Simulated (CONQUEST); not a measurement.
Pb:

```
Pb
1.0
     3.50021    0.00000    0.00000
     0.00000    3.50021    0.00000
     0.00000    0.00000    4.95004
Pb
2
Direct
  0.00000 0.00000 0.00000
  0.50000 0.50000 0.50000
```

Base run:

```yaml
Program: CONQUEST 1.3
Functional: PBE
Potentials_or_basis: PseudoDojo NC PBE, SZP, grid cutoff 120 Ha
k_mesh: 8 × 8 × 6
Occupations: fermi-dirac, width 0.05 eV
Spin: no spin polarisation
```

Its results: band gap on the k mesh none (metal or under the smearing width); pressure 4.1 GPa.

Problem. The run is repeated on the same cell with these changes: potentials or basis from PseudoDojo NC PBE, SZP, grid cutoff 120 Ha to PseudoDojo NC PBE, SZ, grid cutoff 120 Ha. What comes out?

Solution. Band gap on the k mesh none (metal or under the smearing width); pressure 6.4 GPa.

Caveats: the atomic basis is small; the box holds several primitive cells, so bands are folded and the points are those of the box's own zone; the basis of atomic orbitals isn't converged, which shifts pressures, moduli and gaps; the run breaks the cell's symmetry a little.

Run times: of two timed runs behind this (PBE single point), the shorter took 11 s of wall time and the longer 25 s, on one thread of Intel Xeon Platinum 8375C (Ice Lake). Launch command: `Conquest`. The hosts were shared with other jobs.
